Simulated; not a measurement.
AgI, DFT, PBE, all-electron PAW with datasets made for the crystal, scalar-relativistic, run on 1 thread of Arm Neoverse V1 on a shared host.

The cell is COD entry 1509386, as deposited and not checked against the literature; nothing was relaxed. The listed cell was then made from it by scaling, straining or moving an atom.

Command: `dft run input.yaml --threads 1 --pin off --max-ram 3072MiB --backend cpu --events-out ev --progress --plain --runs-dir out`

```yaml
crystal:
  lattice:
    - [0.0, 2.942495, 3.0335]
    - [2.942495, 0.0, 3.0335]
    - [2.942495, 2.942495, 0.0]
  atoms:
    - { symbol: Ag, position: [0.0, 0.0, 0.0] }
    - { symbol: I, position: [0.5, 0.5, 0.5] }
kpoints:
  mp_grid: { grid: [8, 8, 8] }
scf:
  occupations: { method: fermi_dirac, width: 0.02 }
hamiltonian:
  xc: pbe
  pseudopotentials: { kind: all_electron, datasets: crystal }
output:
  forces: true
  stress: true
  eigenvalues: true
  efg: { contact_densities: true }
```

**Question.** How large is the problem that the program sets up?

**Answer.** 59 irreducible k-points, 443 plane waves at Γ, 13 bands.

**Question.** About how long does it take, and how much memory does it use?

**Answer.** 12 s of wall time for 8 SCF iterations, with a peak of 0.52 GiB. Times on shared machines scatter by tens of per cent.

**Question.** And the same cell and mesh by PAW (frozen-core files), asked for forces, stress, eigenvalues, efg, write_density, write_potential, elf, on the same hardware?

**Answer.** 6.7 s, peak memory 0.42 GiB.
